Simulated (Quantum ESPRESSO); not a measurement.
Runs of Quantum ESPRESSO 7.5 on TiTeSe. The structure is trigonal, space group P3m1 (No. 156). Conventional cell: a = 3.685 Å, b = 3.685 Å, c = 6.635 Å, α = 90.00°, β = 90.00°, γ = 120.00°. Te (site symmetry 3m) is surrounded by 3 Ti at 2.79 Å. Around Se (site symmetry 3m) lie 3 Ti at 2.54 Å. Around Ti (site symmetry 3m) lie 3 Se at 2.54 Å and 3 Te at 2.79 Å. The cell comes from a database or a generator and needn't be the stable form of this composition.

| task | level | potentials or basis | cell | k mesh | cutoff (eV) | SCF threshold | form of the LDA correlation | symmetry | gap on the mesh (eV) | pressure (GPa) | largest force (eV/Å) |
| --- | --- | --- | --- | --- | --- | --- | --- | --- | --- | --- | --- |
| single point | PBEsol | GBRV 1.5 PBEsol | as given | 8 × 8 × 4 | 612 | 6e-10 Ry | - | - | none | -2.6 | 0.09 |
| band structure | r2SCAN | SG15 PBE 1.2 | as given | 6 × 6 × 3 | 952 | 1e-08 Ry | - | off | none | -0.3 | 0.14 |
| band structure | PBEsol | GBRV 1.5 PBEsol | as given | 8 × 8 × 4 | 612 | 6e-10 Ry | - | - | none | -2.6 | 0.09 |
| band structure | LDA | GBRV 1.5 LDA | as given | 8 × 8 × 4 | 612 | 6e-10 Ry | PZ81 | - | none | (a) | 0.29 |
| single point | PBEsol | GBRV 1.5 PBEsol | atoms moved at random, drawn with an rms of 0.05 Å | 8 × 8 × 4 | 612 | 6e-10 Ry | - | - | none | -2.8 | 0.77 |

Alike in all rows: no spin polarisation; smearing fermi-dirac 0.05 eV.

**Question.** Fill in the values left out.

**Answer.** (a) -4.5.

Caveats: spin-orbit coupling is left out, which moves the levels of the heavy elements (some runs); this functional lacks dispersion, which binds the layers, so the pressure and a relaxed spacing across them are unreliable (some runs); the potentials were made for another functional, which shifts forces and pressure (some runs).

A k mesh can miss the band edges, and the runs leave out spin-orbit coupling on Se, Te.

A gap of «none» marks a metal or a gap under the smearing width.

The runs don't all hold the same shells in valence.

Wall-clock times with 3 atoms in the input: PBEsol single point (2 runs), 32 to 83 s each; PBEsol band structure, 95 s; LDA band structure, 97 s; r2SCAN band structure, 8.8 min. They ran on 2 MPI ranks of Arm Neoverse V1. This isn't a like-for-like benchmark. The hosts were shared with other jobs.
